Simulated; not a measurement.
**Electron masses and the choice of a transistor channel**

Plane-wave DFT, PBE, scalar-relativistic PAW potentials, cutoff 420 eV, no spin-orbit coupling; no spin polarisation. Relaxed crystals whose conduction band edge is a single valley at Γ; masses by central differences along the Cartesian axes of the standard setting. A star marks a structure that wasn't matched here to a measured phase, so it may never have been made and needn't be stable; unstarred phases aren't always the most stable ones.

| crystal | gap (eV) | gap kind | m_x | m_y | m_z (mₑ) |
| --- | --- | --- | --- | --- | --- |
| TiO₂ (P4_2/mnm) | 1.86 | direct | 1.16 | 1.16 | 0.577 |
| InGaO₃ (P6_3/mmc) | 1.34 | indirect | 0.19 | 0.19 | 0.16 |
| ZnSe (F-43m) | 1.15 | direct | 0.0906 | 0.0906 | 0.0906 |
| AlIn₂N₃ (Cmc2_1)* | 0.88 | direct | 0.114 | 0.117 | 0.116 |

**Question.** Take a film 3 nm thick, normal along z, current along x, at 300 K. Work out the injection velocity, the density-of-states capacitance and the confinement shift.

**Answer.** For a non-degenerate gas v_T = √(2k_BT/πm_x) = 5.38×10⁶ cm/s ÷ √(m_x/mₑ); one valley with both spins has C_Q = e²√(m_x m_y)/πħ² = 66.9 μF/cm² × √(m_x m_y)/mₑ; hard walls lift the first subband by ħ²π²/(2m_z t²) = 376 meV nm² ÷ (t² m_z/mₑ).
| crystal | v_T (10⁷ cm/s) | C_Q (μF/cm²) | shift (meV) |
| --- | --- | --- | --- |
| TiO₂ (P4_2/mnm) | 0.50 | 77.6 | 72 |
| InGaO₃ (P6_3/mmc) | 1.23 | 12.7 | 261 |
| ZnSe (F-43m) | 1.79 | 6.1 | 461 |
| AlIn₂N₃ (Cmc2_1)* | 1.59 | 7.7 | 360 |

**Question.** With a gate oxide of 1 nm equivalent thickness (3.45 μF/cm²), which gives the most current per gate overdrive in the ballistic limit?

**Answer.** The gate capacitance is the series value C_G = 1/(1/C_ox + 1/C_Q), and the current goes as C_G v_T: ZnSe (F-43m) 1.00, AlIn₂N₃ (Cmc2_1)* 0.97, InGaO₃ (P6_3/mmc) 0.85, TiO₂ (P4_2/mnm) 0.42 (relative). For an isotropic mass C_G v_T peaks where C_Q = C_ox, at about 0.05 mₑ. This measure doesn't part those within 10 % of the top value: ZnSe (F-43m), AlIn₂N₃ (Cmc2_1)*. C_Q is the degenerate value and v_T the non-degenerate one; at high drain bias only forward-going states fill, which halves C_Q, while degeneracy raises the velocity, so values within about 10 % of each other aren't ranked. Scattering and the charge centroid are left out, and so are side valleys, which confinement lifts less and can make the lowest. In oxides whose conduction band is of d states, electrons tend to self-trap as polarons, and the band mass says little. Where the shift is over a third of the gap (ZnSe (F-43m), AlIn₂N₃ (Cmc2_1)*) the band isn't parabolic that far up, so the true shift is smaller and the mass larger. Semilocal functionals give gaps too small and so, as a rule, masses too light.

Cost: about 9.1 core-minutes for the runs cited, on Arm Neoverse V2, Arm Neoverse V1, Intel Xeon 6975P-C (Granite Rapids) (shared hosts).